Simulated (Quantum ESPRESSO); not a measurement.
## BP (F-43m): from the cell to the phonon bands

How does BP (F-43m) vibrate, and is this structure a minimum?

Method: DFT LDA, scalar-relativistic, plane waves, PseudoDojo norm-conserving pseudopotentials, in Quantum ESPRESSO 7.5.

The experiments to compare with:

For BP, zinc blende (metal-flux-grown single crystal, 100 K), “Thermal expansion coefficients of high thermal conducting BAs and BP materials” (2019, arxiv:1906.04101) gives, by single-crystal XRD (Mo K-alpha): lattice constant a (cubic a at 100 K) 4.5383 ± 0.0008 Å.

“Boron phosphide under pressure: in situ study by Raman scattering and X-ray diffraction” (2015, arxiv:1505.05714) reports for BP, zinc blende, by Raman scattering, 514.5 nm, backscattering (synthetic BP; powder or crystal not specified, 300 K): Raman mode (TO at Gamma (T2), ambient spectrum) 794 cm⁻¹ [very weak band; the pressure fit in the same paper quotes about 797 cm-1].

### 1. Set-up

Symmetry: F-43m, No. 216, cubic system. The conventional cell has a = 4.538 Å, b = 4.538 Å, c = 4.538 Å, α = 90.00°, β = 90.00°, γ = 90.00°. B has 4 P at 1.97 Å nearest. P has 4 B at 1.97 Å nearest. Farther neighbours are not listed.

### 2. A first look

A cheap run with smearing and empty bands tells whether the crystal has a gap, which decides between fixed occupations and smearing later on.

File probe.in:

```
 &control
    calculation='scf',
    prefix='x',
    outdir='./tmp',
    pseudo_dir='./pseudo',
    tprnfor=.true.,
    tstress=.true.,
    verbosity='high',
 /
 &system
    ibrav=0,
    nat=2,
    ntyp=2,
    ecutwfc=84.0,
    occupations='smearing',
    smearing='gaussian',
    degauss=0.01,
 /
 &electrons
    conv_thr=1.0d-07,
    mixing_beta=0.7,
    electron_maxstep=100,
 /
ATOMIC_SPECIES
 B      10.8100  B.upf
 P      30.9738  P.upf
CELL_PARAMETERS angstrom
    -2.269000000    0.000000000    2.269000000
     0.000000000    2.269000000    2.269000000
    -2.269000000    2.269000000    0.000000000
ATOMIC_POSITIONS crystal
 B      0.000000000   0.000000000   0.000000000
 P      0.250000000   0.250000000   0.250000000
K_POINTS automatic
 6 6 6 0 0 0
```

Command:

```console
OMP_NUM_THREADS=1 mpirun -n 4 pw.x -nk 4 -in probe.in > probe.out
```

Output:

```text
[banners, grids, parts of the stress and lines that vanish by symmetry left out]
Program PWSCF v.7.5
     Message from routine setup:
     using ibrav=0 with symmetry is DISCOURAGED, use correct ibrav instead
[...]
kinetic-energy cutoff     =      84.0000  Ry
     charge density cutoff     =     336.0000  Ry
     scf convergence threshold =      1.0E-07
[...]
Exchange-correlation= SLA  PW   NOGX NOGC
                           (   1   4   0   0   0   0   0)
[...]
24 Sym. Ops. (no inversion) found
[...]
(     0          1          0      )
                  (     0          0          1      )
[...]
(  0.0000000  1.0000000  0.0000000 )
                  ( -0.0000000 -0.0000000  1.0000000 )
[...]
(     1          0         -1      )
                  (     0          0         -1      )
[...]
(  0.0000000  1.0000000  0.0000000 )
[...]
(    -1          0          1      )
                  (    -1          0          0      )
[...]
( -0.0000000 -0.0000000  1.0000000 )
                  (  0.0000000 -1.0000000 -0.0000000 )
[...]
number of k points=    16  Gaussian smearing, width (Ry)=  0.0100
[...]
End of self-consistent calculation
[...]
the Fermi energy is     9.6463 ev
!    total energy              =     -19.88983981 Ry
[...]
convergence has been achieved in   6 iterations
[...]
atom    1 type  1   force =     0.00000000   -0.00000000    0.00000000
     atom    2 type  2   force =    -0.00000000    0.00000000   -0.00000000
[...]
Total force =     0.000000     Total SCF correction =     0.000000
[...]
total   stress  (Ry/bohr**3)                   (kbar)     P=      -54.31
[...]
XML data file, charge density, pseudopotentials, collected wavefunctions

   JOB DONE.
```

Elapsed: 1.5 s, on 4 MPI ranks of Arm Neoverse V2, shared host; 5.5 s of CPU time.

Numbers from this step:

| Quantity | Value |
| --- | --- |
| volume per atom | 11.68 Å³ |
| pressure | -5.431 GPa |
| gap on the k-mesh | 1.315 eV |

A gap of 1.3 eV opens on this mesh, so the crystal is taken as an insulator; the start stands at -5.4 GPa.

### 3. Relaxing the cell and atoms

The relaxation runs at a cutoff a fifth above that of the response, since stress converges more slowly with the basis than frequencies do. Forces and stress are brought to rest with tight thresholds.

File relax.in:

```
 &control
    calculation='vc-relax',
    prefix='x',
    outdir='./tmp',
    pseudo_dir='./pseudo',
    tprnfor=.true.,
    tstress=.true.,
    forc_conv_thr=2.0d-05,
    etot_conv_thr=1.0d-07,
    nstep=40,
 /
 &system
    ibrav=0,
    nat=2,
    ntyp=2,
    ecutwfc=101,
    occupations='fixed',
    nbnd=6,
 /
 &electrons
    conv_thr=1.0d-11,
    mixing_beta=0.7,
    electron_maxstep=100,
 /
 &ions
 /
 &cell
    press_conv_thr=0.2,
 /
ATOMIC_SPECIES
 B      10.8100  B.upf
 P      30.9738  P.upf
CELL_PARAMETERS angstrom
    -2.269000000    0.000000000    2.269000000
     0.000000000    2.269000000    2.269000000
    -2.269000000    2.269000000    0.000000000
ATOMIC_POSITIONS crystal
 B      0.000000000   0.000000000   0.000000000
 P      0.250000000   0.250000000   0.250000000
K_POINTS automatic
 10 10 10 0 0 0
```

Command:

```console
OMP_NUM_THREADS=1 mpirun -n 4 pw.x -nk 4 -in relax.in > relax.out
```

Output:

```text
[banners, grids, parts of the stress and lines that vanish by symmetry left out]
[banner, memory and clock lines left out]
Program PWSCF v.7.5

[...]
kinetic-energy cutoff     =     101.0000  Ry
     charge density cutoff     =     404.0000  Ry
     scf convergence threshold =      1.0E-11
[...]
energy convergence thresh.=      1.0E-07
     force convergence thresh. =      2.0E-05
     press convergence thresh. =      2.0E-01
     Exchange-correlation= SLA  PW   NOGX NOGC
                           (   1   4   0   0   0   0   0)
[...]
24 Sym. Ops. (no inversion) found
[...]
number of k points=    47
[...]
End of self-consistent calculation
[...]
highest occupied, lowest unoccupied level (ev):     9.0220   10.2231
!    total energy              =     -19.89112472 Ry
[...]
convergence has been achieved in  10 iterations
[...]
atom    1 type  1   force =    -0.00000000    0.00000000   -0.00000000
     atom    2 type  2   force =     0.00000000   -0.00000000    0.00000000
     Total force =     0.000000     Total SCF correction =     0.000000
[...]
total   stress  (Ry/bohr**3)                   (kbar)     P=      -55.50
[...]
number of bfgs steps    =   0
[...]
CELL_PARAMETERS (angstrom)
[...]
ATOMIC_POSITIONS (crystal)
B               -0.0000000000       -0.0000000000        0.0000000000
P                0.2500000000        0.2500000000        0.2500000000
[...]
New effective cutoffs (rho, wfc):  409.23  102.91
[...]
End of self-consistent calculation
[...]
highest occupied, lowest unoccupied level (ev):     9.4088   10.5781
!    total energy              =     -19.89211472 Ry
[...]
convergence has been achieved in   7 iterations
[...]
atom    1 type  1   force =    -0.00000000   -0.00000000    0.00000000
     atom    2 type  2   force =     0.00000000    0.00000000   -0.00000000
     Total force =     0.000000     Total SCF correction =     0.000000
[...]
total   stress  (Ry/bohr**3)                   (kbar)     P=       -9.35
[...]
number of bfgs steps    =   1
[...]
CELL_PARAMETERS (angstrom)
[...]
ATOMIC_POSITIONS (crystal)
B                0.0000000000       -0.0000000000        0.0000000000
P                0.2500000000        0.2500000000        0.2500000000
[...]
New effective cutoffs (rho, wfc):  410.78  103.30
[...]
End of self-consistent calculation
[...]
highest occupied, lowest unoccupied level (ev):     9.4868   10.6497
!    total energy              =     -19.89214105 Ry
[...]
convergence has been achieved in   9 iterations
[...]
atom    1 type  1   force =     0.00000000    0.00000000   -0.00000000
     atom    2 type  2   force =    -0.00000000   -0.00000000    0.00000000
     Total force =     0.000000     Total SCF correction =     0.000000
[...]
total   stress  (Ry/bohr**3)                   (kbar)     P=        0.45
[...]
number of bfgs steps    =   2
[...]
CELL_PARAMETERS (angstrom)
[...]
ATOMIC_POSITIONS (crystal)
B               -0.0000000000       -0.0000000000        0.0000000000
P                0.2500000000        0.2500000000        0.2500000000
[...]
New effective cutoffs (rho, wfc):  410.71  103.29
[...]
End of self-consistent calculation
[...]
highest occupied, lowest unoccupied level (ev):     9.4832   10.6464
!    total energy              =     -19.89214111 Ry
[...]
convergence has been achieved in   6 iterations
[...]
atom    1 type  1   force =     0.00000000    0.00000000    0.00000000
     atom    2 type  2   force =    -0.00000000    0.00000000   -0.00000000
     Total force =     0.000000     Total SCF correction =     0.000000
[...]
total   stress  (Ry/bohr**3)                   (kbar)     P=       -0.00
[...]
bfgs converged in   4 scf cycles and   3 bfgs steps
[...]
End of BFGS Geometry Optimization
     Final enthalpy           =     -19.8921411072 Ry
     File ./tmp/x.bfgs deleted, as requested
[...]
CELL_PARAMETERS (angstrom)
[...]
ATOMIC_POSITIONS (crystal)
B               -0.0000000000       -0.0000000000        0.0000000000
P                0.2500000000        0.2500000000        0.2500000000
[...]
Final scf calculation at the relaxed structure.
[...]
kinetic-energy cutoff     =     101.0000  Ry
     charge density cutoff     =     404.0000  Ry
     scf convergence threshold =      1.0E-13
[...]
press convergence thresh. =      2.0E-01
     Exchange-correlation= SLA  PW   NOGX NOGC
                           (   1   4   0   0   0   0   0)
[...]
24 Sym. Ops. (no inversion) found
[...]
number of k points=    47
[...]
c_bands:  1 eigenvalues not converged
     c_bands:  1 eigenvalues not converged
     c_bands:  1 eigenvalues not converged
     c_bands:  1 eigenvalues not converged
     c_bands:  1 eigenvalues not converged
[...]
End of self-consistent calculation
[...]
highest occupied, lowest unoccupied level (ev):     9.4832   10.6464
!    total energy              =     -19.89213972 Ry
[...]
convergence has been achieved in  10 iterations
[...]
atom    1 type  1   force =     0.00000000    0.00000000   -0.00000000
     atom    2 type  2   force =     0.00000000   -0.00000000   -0.00000000
     Total force =     0.000000     Total SCF correction =     0.000000
[...]
total   stress  (Ry/bohr**3)                   (kbar)     P=       -0.01
[...]
XML data file, charge density, pseudopotentials, collected wavefunctions
```

Wall time 15 s (4 MPI ranks); 58 s of CPU time.

Relaxation path:

| step | energy less that of the first step (eV) | largest force (eV/Å) | pressure (GPa) | volume (Å³) |
| --- | --- | --- | --- | --- |
| 1 | 0.0000 | 0.0000 | -5.55 | 23.36 |
| 2 | -0.0135 | 0.0000 | -0.93 | 22.71 |
| 3 | -0.0138 | 0.0000 | 0.04 | 22.58 |
| 4 | -0.0138 | 0.0000 | 0.00 | 22.59 |
| 5 | -0.0138 | 0.0000 | 0.00 | 22.59 |

| conventional cell, symmetrised | before | after | change |
| --- | --- | --- | --- |
| a (Å) | 4.538 | 4.487 | -1.1 % |
| b (Å) | 4.538 | 4.487 | -1.1 % |
| c (Å) | 4.538 | 4.487 | -1.1 % |
| volume (Å³/atom) | 11.68 | 11.29 | -3.3 % |

The relaxed structure:

```
CELL_PARAMETERS angstrom
-2.24355 0.00000 2.24355
0.00000 2.24355 2.24355
-2.24355 2.24355 0.00000
ATOMIC_POSITIONS crystal
B 0.00000 0.00000 0.00000
P 0.25000 0.25000 0.25000
```

The last row of the table of steps is pw.x's closing run on a basis chosen anew for the final cell, so its energy can jump.

This step gave:

```yaml
volume_per_atom: 11.29 Å³
pressure: -0.001 GPa
gap_on_the_k_mesh: 1.163 eV
```

The volume changes by -3.3 % from the cell with which this run began.

### 4. Self-consistent run for the response

The response is built on this ground state, so it is converged far tighter than an energy would need. With a gap, occupations are fixed, which also allows the response to an electric field.

File scf.in:

```
 &control
    calculation='scf',
    prefix='x',
    outdir='./tmp',
    pseudo_dir='./pseudo',
    tprnfor=.true.,
    tstress=.true.,
 /
 &system
    ibrav=0,
    nat=2,
    ntyp=2,
    ecutwfc=84.0,
    occupations='fixed',
    nbnd=6,
 /
 &electrons
    conv_thr=1.0d-12,
    mixing_beta=0.7,
    electron_maxstep=100,
 /
ATOMIC_SPECIES
 B      10.8100  B.upf
 P      30.9738  P.upf
CELL_PARAMETERS angstrom
    -2.243553682    0.000000000    2.243553682
     0.000000000    2.243553682    2.243553682
    -2.243553682    2.243553682    0.000000000
ATOMIC_POSITIONS crystal
 B      0.000000000   0.000000000   0.000000000
 P      0.250000000   0.250000000   0.250000000
K_POINTS automatic
 12 12 12 0 0 0
```

Command:

```console
OMP_NUM_THREADS=1 mpirun -n 4 pw.x -nk 4 -in scf.in > scf.out
```

Output:

```text
[banners, grids, parts of the stress and lines that vanish by symmetry left out]
[banner, memory and clock lines left out]
Program PWSCF v.7.5

[...]
kinetic-energy cutoff     =      84.0000  Ry
     charge density cutoff     =     336.0000  Ry
     scf convergence threshold =      1.0E-12
[...]
Exchange-correlation= SLA  PW   NOGX NOGC
                           (   1   4   0   0   0   0   0)
[...]
24 Sym. Ops. (no inversion) found
[...]
number of k points=    72
[...]
c_bands:  1 eigenvalues not converged
[...]
End of self-consistent calculation
[...]
highest occupied, lowest unoccupied level (ev):     9.4831   10.6405
!    total energy              =     -19.89214088 Ry
[...]
convergence has been achieved in  10 iterations
[...]
atom    1 type  1   force =    -0.00000000   -0.00000000    0.00000000
     atom    2 type  2   force =     0.00000000    0.00000000   -0.00000000
     Total force =     0.000000     Total SCF correction =     0.000000
[...]
total   stress  (Ry/bohr**3)                   (kbar)     P=       -0.10
[...]
XML data file, charge density, pseudopotentials, collected wavefunctions
```

Elapsed: 4.4 s, on 4 MPI ranks; 17 s of CPU time.

Read from the output:

| Quantity | Value |
| --- | --- |
| pressure | -0.01 GPa |
| gap on the k-mesh | 1.157 eV |

The cell stands at -0.01 GPa, close enough for phonons.

(Part 1 of 4 ends here.)

[Host names and launcher messages were left out of these logs when they were recorded.]

[Logs are printed without paths, hosts, clocks, repeated set-up lines and the standing remarks that a program may print on its own settings, such as how far it seeks lower states.]

[Hosts, paths, dates, database ids (printed as entryN), source tags and the programs' standing remarks are cut or masked in the printed files.]
